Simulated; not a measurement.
A run of the program is set up as follows.

Contents of input.yaml:

```yaml
crystal:
  lattice:
    - [0.0, 2.223, 2.223]
    - [2.223, 0.0, 2.223]
    - [2.223, 2.223, 0.0]
  atoms:
    - { symbol: Ta, position: [0.0, 0.0, 0.0] }
    - { symbol: C, position: [0.5, 0.5, 0.5] }
hamiltonian:
  xc: pbe
  pseudopotentials: { kind: paw }
kpoints:
  mp_grid: { grid: [10, 10, 10] }
scf:
  occupations: { method: gaussian, width: 0.018 }
output:
  forces: true
  stress: true
  eigenvalues: true
  write_density: true
  write_potential: true
  elf: true
  volumetric_format: npy
```

Potentials or basis: built-in PAW.

Command:

```sh
$ dft run input.yaml --threads 2 --pin off --max-ram 5632MiB --backend cpu --events-out ev --progress --plain --runs-dir out
```

Question: Estimate the band gap on the k mesh.

Answer: None (metal or under the smearing width).

Question: Predict the pressure.

Answer: 6.6 GPa.

Caveat: the pressure holds a Pulay correction of +0.3 GPa for the finite cutoff. The run has no spin-orbit coupling, so splittings on Ta are missing.

The PBE single point behind this (2 atoms in its input) needed 0.54 s of wall time on 2 threads of Intel Xeon 6975P-C (Granite Rapids), with a peak memory of 0.34 GiB. The host was shared, and the program was a development build.
